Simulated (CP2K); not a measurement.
# ThTi2O6 (C2/m) in CP2K: notebook

The runs below take ThTi2O6 through band structure, with r2SCAN, TB-mBJ.

Program: CP2K 2026.2. These are calculated values, not measurements. Logs are shortened: lines on timing, memory, paths and dates and some standing lists are left out, and cuts for length are marked.

## 1. Starting point

The structure is monoclinic, space group C2/m (No. 12). Conventional cell: a = 9.822 Å, b = 3.824 Å, c = 7.036 Å, α = 90.00°, β = 118.84°, γ = 90.00°. Around Th (site symmetry 2/m) lie 6 O at 2.34 to 2.36 Å. Ti (site symmetry m) has 5 O at 1.83 to 2.06 Å as nearest neighbours. O (site symmetry m) has 1 Ti at 1.83 Å as nearest neighbours. O (site symmetry m) is surrounded by 2 Ti at 1.83 to 2.06 Å. O (site symmetry m) is surrounded by 3 Ti at 1.94 to 2.20 Å.

## 2. Band structure, r2SCAN

thti2o6_bands.inp reads:

```
&GLOBAL
  PROJECT thti2o6_bands
  RUN_TYPE ENERGY_FORCE
  PRINT_LEVEL LOW
&END GLOBAL
&FORCE_EVAL
  METHOD QS
  STRESS_TENSOR ANALYTICAL
  &DFT
    BASIS_SET_FILE_NAME BASIS_MOLOPT_PSI
    BASIS_SET_FILE_NAME BASIS_MOLOPT_UZH
    POTENTIAL_FILE_NAME GTH_POTENTIALS
    &MGRID
      CUTOFF 850
      REL_CUTOFF 60
      NGRIDS 4
    &END MGRID
    &QS
      METHOD GPW
      EPS_DEFAULT 1.0E-9
    &END QS
    &KPOINTS
      SCHEME MONKHORST-PACK 8 8 5
      GAMMA_CENTERED T
      SYMMETRY T
      SYMMETRY_BACKEND SPGLIB
    &END KPOINTS
    &SCF
      SCF_GUESS ATOMIC
      EPS_SCF 1.0E-6
      MAX_SCF 100
      ADDED_MOS 35
      CHOLESKY OFF
      EPS_EIGVAL 1.0E-7
      &DIAGONALIZATION ON
        ALGORITHM STANDARD
      &END DIAGONALIZATION
      &MIXING ON
        METHOD BROYDEN_MIXING
        ALPHA 0.4
        BETA 1.5
        NBUFFER 8
      &END MIXING
      &SMEAR ON
        METHOD FERMI_DIRAC
        ELECTRONIC_TEMPERATURE [K] 116.045
      &END SMEAR
    &END SCF
    &XC
      &XC_FUNCTIONAL
        &MGGA_X_R2SCAN
        &END MGGA_X_R2SCAN
        &MGGA_C_R2SCAN
        &END MGGA_C_R2SCAN
      &END XC_FUNCTIONAL
    &END XC
    &PRINT
      &KPOINTS ON
      &END KPOINTS
      &MULLIKEN ON
      &END MULLIKEN
      &MO ON
        ENERGIES T
        OCCUPATION_NUMBERS T
        &EACH
          QS_SCF 0
        &END EACH
        ADD_LAST NUMERIC
      &END MO
      &BAND_STRUCTURE
        FILE_NAME bands.bs
        ADDED_MOS 6
        &KPOINT_SET
          UNITS B_VECTOR
          NPOINTS 6
          SPECIAL_POINT X 0.00000000 0.50000000 0.00000000
          SPECIAL_POINT GAMMA 0.00000000 0.00000000 0.00000000
          SPECIAL_POINT Y 0.00000000 0.00000000 -0.50000000
        &END KPOINT_SET
        &KPOINT_SET
          UNITS B_VECTOR
          NPOINTS 6
          SPECIAL_POINT L 0.00000000 0.50000000 -0.50000000
          SPECIAL_POINT GAMMA 0.00000000 0.00000000 0.00000000
          SPECIAL_POINT Z -0.50000000 -0.50000000 0.50000000
        &END KPOINT_SET
        &KPOINT_SET
          UNITS B_VECTOR
          NPOINTS 6
          SPECIAL_POINT N -0.50000000 0.00000000 0.50000000
          SPECIAL_POINT GAMMA 0.00000000 0.00000000 0.00000000
          SPECIAL_POINT M -0.50000000 -0.50000000 0.00000000
        &END KPOINT_SET
        &KPOINT_SET
          UNITS B_VECTOR
          NPOINTS 6
          SPECIAL_POINT R -0.50000000 0.00000000 0.00000000
          SPECIAL_POINT GAMMA 0.00000000 0.00000000 0.00000000
        &END KPOINT_SET
      &END BAND_STRUCTURE
    &END PRINT
  &END DFT
  &SUBSYS
    &CELL
      A 5.2700725801 0.0000000000 0.0000000000
      B 3.8827125602 3.5634545283 0.0000000000
      C -3.1626800389 -1.2313264578 6.1633258981
      PERIODIC XYZ
    &END CELL
    &COORD
      SCALED
      Th  0.0000000000 0.0000000000 0.0000000000
      Ti  0.1780000000 0.1780000000 0.6055000000
      Ti  0.8220000000 0.8220000000 0.3945000000
      O   0.3400000000 0.3400000000 0.8830000000
      O   0.6600000000 0.6600000000 0.1170000000
      O   0.0260000000 0.0260000000 0.6860000000
      O   0.9740000000 0.9740000000 0.3140000000
      O   0.7020000000 0.7020000000 0.5890000000
      O   0.2980000000 0.2980000000 0.4110000000
    &END COORD
    &KIND Th
      BASIS_SET DZVP-MOLOPT-SR-GTH-q12
      POTENTIAL GTH-PBE-q12
    &END KIND
    &KIND Ti
      BASIS_SET DZVP-MOLOPT-SCAN-GTH-q12
      POTENTIAL GTH-SCAN-q12
      POTENTIAL_FILE_NAME POTENTIAL_UZH
    &END KIND
    &KIND O
      BASIS_SET DZVP-MOLOPT-SCAN-GTH-q6
      POTENTIAL GTH-SCAN-q6
      POTENTIAL_FILE_NAME POTENTIAL_UZH
    &END KIND
    &PRINT
      &ATOMIC_COORDINATES ON
      &END ATOMIC_COORDINATES
      &CELL ON
      &END CELL
      &SYMMETRY ON
      &END SYMMETRY
    &END PRINT
  &END SUBSYS
  &PRINT
    &FORCES ON
    &END FORCES
    &STRESS_TENSOR ON
    &END STRESS_TENSOR
  &END PRINT
&END FORCE_EVAL
```

Potentials or basis: GTH_POTENTIALS Th GTH-PBE-q12; POTENTIAL_UZH Ti GTH-SCAN-q12, O GTH-SCAN-q6; DZVP-MOLOPT-SR-GTH, DZVP-MOLOPT-SCAN-GTH basis.

Started as:

```console
$ OMP_NUM_THREADS=1 mpirun -n 4 cp2k.psmp -i thti2o6_bands.inp -o thti2o6_bands.out
```

thti2o6_bands.out:

```text

 CP2K| version string:                                       CP2K version 2026.2
 CP2K| Input file name                                         thti2o6_bands.inp

 GLOBAL| Force Environment number                                              1
 GLOBAL| Basis set file name                                    BASIS_MOLOPT_PSI
 GLOBAL| Potential file name                                      GTH_POTENTIALS
 GLOBAL| MM Potential file name                                     MM_POTENTIAL
 GLOBAL| Coordinate file name                                      __STD_INPUT__
 GLOBAL| Method name                                                        CP2K
 GLOBAL| Project name                                              thti2o6_bands
 GLOBAL| Run type                                                   ENERGY_FORCE
 GLOBAL| FFT library                                                       FFTW3
 GLOBAL| Diagonalization library                                       ScaLAPACK
 GLOBAL| Cholesky decomposition library                                ScaLAPACK
 GLOBAL| DGEMM library                                                      BLAS
 GLOBAL| Direct generalized diagonalization requested                          F
 GLOBAL| Matrix multiplication library                                 ScaLAPACK
 GLOBAL| Global print level                                                  LOW
 GLOBAL| Total number of message passing processes                             4
 GLOBAL| Number of threads for this process                                    1
 GLOBAL| CPU model name                                                  UNKNOWN

 CELL| Volume [angstrom^3]:                                           115.745189
 CELL| Vector a [angstrom]:       5.270     0.000     0.000   |a| =     5.270073
 CELL| Vector b [angstrom]:       3.883     3.563     0.000   |b| =     5.270073
 CELL| Vector c [angstrom]:      -3.163    -1.231     6.163   |c| =     7.036000
 CELL| Angle (b,c), alpha [degree]:                                   116.711591
 CELL| Angle (a,c), beta  [degree]:                                   116.711591
 CELL| Angle (a,b), gamma [degree]:                                    42.544919
 CELL| Numerically orthorhombic:                                              NO
 CELL| Periodicity                                                           XYZ

 CELL_REF| Volume [angstrom^3]:                                       115.745189
 CELL_REF| Vector a [angstrom     5.270     0.000     0.000   |a| =     5.270073
 CELL_REF| Vector b [angstrom     3.883     3.563     0.000   |b| =     5.270073
 CELL_REF| Vector c [angstrom    -3.163    -1.231     6.163   |c| =     7.036000
 CELL_REF| Angle (b,c), alpha [degree]:                               116.711591
 CELL_REF| Angle (a,c), beta  [degree]:                               116.711591
 CELL_REF| Angle (a,b), gamma [degree]:                                42.544919
 CELL_REF| Numerically orthorhombic:                                          NO
 CELL_REF| Periodicity                                                       XYZ

 GENERATE|  Preliminary Number of Bonds generated:                             0
 GENERATE|  Achieved consistency in connectivity generation.

[... 1260 lines left out ...]
 MO| E(Fermi):            0.298430 a.u.          8.120684 eV
 MO| Band gap:            0.148218 a.u.          4.033227 eV

 [... the levels of further k-points ...]

 !-----------------------------------------------------------------------------!
                     Mulliken Population Analysis

 #  Atom  Element  Kind  Atomic population                           Net charge
       1     Th       1         10.022985                              1.977015
       2     Ti       2         10.952409                              1.047591
       3     Ti       2         10.952409                              1.047591
       4     O        3          6.682960                             -0.682960
       5     O        3          6.682960                             -0.682960
       6     O        3          6.653808                             -0.653808
       7     O        3          6.653808                             -0.653808
       8     O        3          6.699331                             -0.699331
       9     O        3          6.699331                             -0.699331
 # Total charge                             72.000000                 -0.000000

 !-----------------------------------------------------------------------------!

 KPOINTS| Band Structure Calculation
 KPOINTS| Number of k-point sets                                               4
 KPOINTS| Number of added MOs/bands                                            6
 KPOINTS| Number of k-points in set    1                                      13
 KPOINTS| In units of b-vector [2pi/Bohr]
 KPOINTS| Special point     1           X     0.000000     0.500000     0.000000
 KPOINTS| Special point     2       GAMMA     0.000000     0.000000     0.000000
 KPOINTS| Special point     3           Y     0.000000     0.000000    -0.500000
 KPOINTS| Number of k-points in set    2                                      13
 KPOINTS| In units of b-vector [2pi/Bohr]
 KPOINTS| Special point     1           L     0.000000     0.500000    -0.500000
 KPOINTS| Special point     2       GAMMA     0.000000     0.000000     0.000000
 KPOINTS| Special point     3           Z    -0.500000    -0.500000     0.500000
 KPOINTS| Number of k-points in set    3                                      13
 KPOINTS| In units of b-vector [2pi/Bohr]
 KPOINTS| Special point     1           N    -0.500000     0.000000     0.500000
 KPOINTS| Special point     2       GAMMA     0.000000     0.000000     0.000000
 KPOINTS| Special point     3           M    -0.500000    -0.500000     0.000000
 KPOINTS| Number of k-points in set    4                                       7
 KPOINTS| In units of b-vector [2pi/Bohr]
 KPOINTS| Special point     1           R    -0.500000     0.000000     0.000000
 KPOINTS| Special point     2       GAMMA     0.000000     0.000000     0.000000

 ENERGY| Total FORCE_EVAL ( QS ) energy [hartree]           -248.507499955421935

 FORCES| Atomic forces [hartree/bohr]
 FORCES|   Atom     x               y               z               |f|
 FORCES|      1  2.93889637E-10  7.97690845E-10  2.64764242E-09   2.78077187E-09
 FORCES|      2 -1.71729917E-02 -6.68594808E-03 -1.38953460E-02   2.30801686E-02
 FORCES|      3  1.71729918E-02  6.68594778E-03  1.38953467E-02   2.30801691E-02
 FORCES|      4  1.44993623E-02  5.64505848E-03  1.97703389E-02   2.51587856E-02
 FORCES|      5 -1.44993626E-02 -5.64505865E-03 -1.97703414E-02   2.51587878E-02
 FORCES|      6 -1.92900510E-02 -7.51025164E-03  1.92147410E-02   2.82438705E-02
 FORCES|      7  1.92900509E-02  7.51025163E-03 -1.92147422E-02   2.82438712E-02
 FORCES|      8  2.63601073E-02  1.02628237E-02 -4.55561535E-03   2.86519535E-02
 FORCES|      9 -2.63601074E-02 -1.02628240E-02  4.55561562E-03   2.86519537E-02
 FORCES| Sum    -5.74446567E-11 -1.87099988E-11 -4.45209772E-11
 FORCES| Total atomic force                                       7.50471188E-11

 STRESS| Analytical stress tensor [bar]
 STRESS|                        x                   y                   z
 STRESS|      x       -5.43637176192E+03  -1.75699220182E+04   2.26587814470E+04
 STRESS|      y       -1.75699220182E+04   3.28518884276E+04   8.82165962359E+03
 STRESS|      z        2.26587814470E+04   8.82165962359E+03   4.69662235743E+04
 STRESS| 1/3 Trace                                             2.47939134133E+04
 STRESS| Determinant                                          -4.63543075583E+13

 STRESS| Eigenvectors and eigenvalues of the analytical stress tensor [bar]
 STRESS|                        1                   2                   3
 STRESS| Eigenvalues  -2.09786416883E+04   3.96923667925E+04   5.56680151358E+04
 STRESS|      x           0.877375045448     -0.362801118909      0.313987862415
 STRESS|      y           0.341587132572      0.931866593515      0.122241084547
 STRESS|      z          -0.336944002004      0.000002936475      0.941524688739
```

It took 12 min on 4 MPI ranks of Arm Neoverse N1, shared host.

Results:

| Item | Value |
| --- | --- |
| Free energy | -6762.2330 eV |
| Pressure | 2.5 GPa |
| Largest force | 1.473 eV/Å |
| Band gap on the k mesh | 3.56 eV, indirect (least direct gap 3.69 eV) |
| Band gap along the path | 3.55 eV, indirect (least direct gap 3.69 eV) |
| Mulliken charges | Th +1.98; Ti +1.05; O -0.68, -0.65, -0.70 e |

Forces on the atoms (eV/Å):
```
Th   0.000  0.000  0.000
Ti  -0.883 -0.344 -0.715
Ti   0.883  0.344  0.715
O    0.746  0.290  1.017
O   -0.746 -0.290 -1.017
O   -0.992 -0.386  0.988
O    0.992  0.386 -0.988
O    1.355  0.528 -0.234
O   -1.355 -0.528  0.234
```

Levels at the corners of the path, in eV from the valence-band top:
```tsv
point	band 32	band 33	band 34	band 35	band 36	band 37	band 38	band 39	band 40	band 41
X	-0.95	-0.82	-0.37	-0.29	-0.11	4.15	4.17	4.64	4.79	5.02
Γ	-0.82	-0.81	-0.66	-0.54	-0.03	3.78	3.84	4.22	4.32	4.34
Y	-1.03	-0.94	-0.74	-0.57	-0.36	3.61	4.05	4.20	4.39	4.58
L	-1.28	-0.91	-0.83	-0.24	-0.21	4.29	4.34	4.57	4.77	4.88
Γ	-0.82	-0.81	-0.66	-0.54	-0.03	3.78	3.84	4.22	4.32	4.34
Z	-1.16	-1.10	-0.85	-0.51	-0.49	3.58	3.71	4.34	4.35	4.41
N	-1.28	-0.91	-0.83	-0.24	-0.21	4.29	4.34	4.57	4.77	4.88
Γ	-0.82	-0.81	-0.66	-0.54	-0.03	3.78	3.84	4.22	4.32	4.34
M	-1.12	-0.78	-0.71	-0.60	-0.08	3.62	3.87	4.23	4.45	4.51
R	-0.95	-0.82	-0.37	-0.29	-0.11	4.15	4.17	4.64	4.79	5.02
Γ	-0.82	-0.81	-0.66	-0.54	-0.03	3.78	3.84	4.22	4.32	4.34
```

Caveat: Mulliken charges move with the basis; the potentials were made for another functional, which shifts forces and pressure; spin-orbit coupling is left out, which moves the levels of the heavy elements; the basis of atomic orbitals isn't converged, which shifts pressures, moduli and gaps. r2SCAN opens gaps a little over a GGA but as a rule still falls short of measured ones.

(Continued in part 2 of 2.)
